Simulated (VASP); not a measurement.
MnAu2, 3 atoms in the cell. Symmetry: I4/mmm, No. 139, tetragonal system. The conventional cell has a = 3.380 Å, b = 3.380 Å, c = 8.298 Å, α = 90.00°, β = 90.00°, γ = 90.00°. Around Mn (site symmetry 4/mmm) lie 10 Au at 2.76 Å. Au (site symmetry 4mm) is surrounded by 5 Au at 2.76 to 2.78 Å and 5 Mn at 2.76 Å. The cell is a database's computed one. The cell isn't the ideal one: Hf -> Mn on all its sites, cell and atoms relaxed.

- Program: VASP 6.6.1
- Task: single point
- Functional: PBE
- Potentials or basis: VASP PAW PBE potentials, release 64 (Mn_pv, Au)
- Cutoff: 520 eV
- k mesh: 8 × 8 × 8
- Occupations: gaussian, width 0.1 eV
- Spin: collinear spin, typed start
- Starting moments: [4.0, 0.0, 0.0] μB
- Dipole correction: no
- Further INCAR settings: ALGO = Normal; EDIFF = 1e-06; NBANDS = 28

Potentials or basis: VASP PAW PBE potentials, release 64 (Mn_pv, Au).

Run with:

```bash
$ cat potpaw_PBE.64/Mn_pv/POTCAR potpaw_PBE.64/Au/POTCAR > POTCAR
$ mpirun -np 1 vasp_std > vasp.out
```

Hardware: 1 thread of Intel(R) Xeon(R) Platinum 8259CL CPU @ 2.50GHz (Skylake/Cascade Lake) (shared host).

Question: Estimate the wall time of this run.

Answer: It took 2.7 min on 1 thread of Intel(R) Xeon(R) Platinum 8259CL CPU @ 2.50GHz (Skylake/Cascade Lake), on a shared host, peak memory 0.31 GiB. Counts: scf iterations 14, k points 59.
